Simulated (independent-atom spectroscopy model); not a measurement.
Simulated ion backscattering from a thin film (Rutherford cross sections with L'Ecuyer screening, mean atomic weights, no energy loss or resonances); ideal resolution, and atoms about as light as the ion give no peak. Conditions: 2 MeV ⁴He ions, scattering angle 160°.

Task: Which composition gives this spectrum?

| energy (keV) | relative intensity |
| --- | --- |
| 1679 | 24.5 |
| 1755 | 40.3 |
| 1848 | 100.0 |

In this model the signal per atom, relative to the largest, is 0.245 for the peak at 1679, 0.403 for the peak at 1755, 1.00 for the peak at 1848.

A. YSnAu
B. Y₂Sn₂Au
C. Y₂SnAu
D. Y₂SnAu₂

Result: A. Assignments: 1679 Y, 1755 Sn, 1848 Au. Intensity over signal per atom gives Y 24.5/0.245 ≈ 100, Sn 40.3/0.403 ≈ 100, Au 100.0/1.00 ≈ 100, in the ratio 1 : 1 : 1.
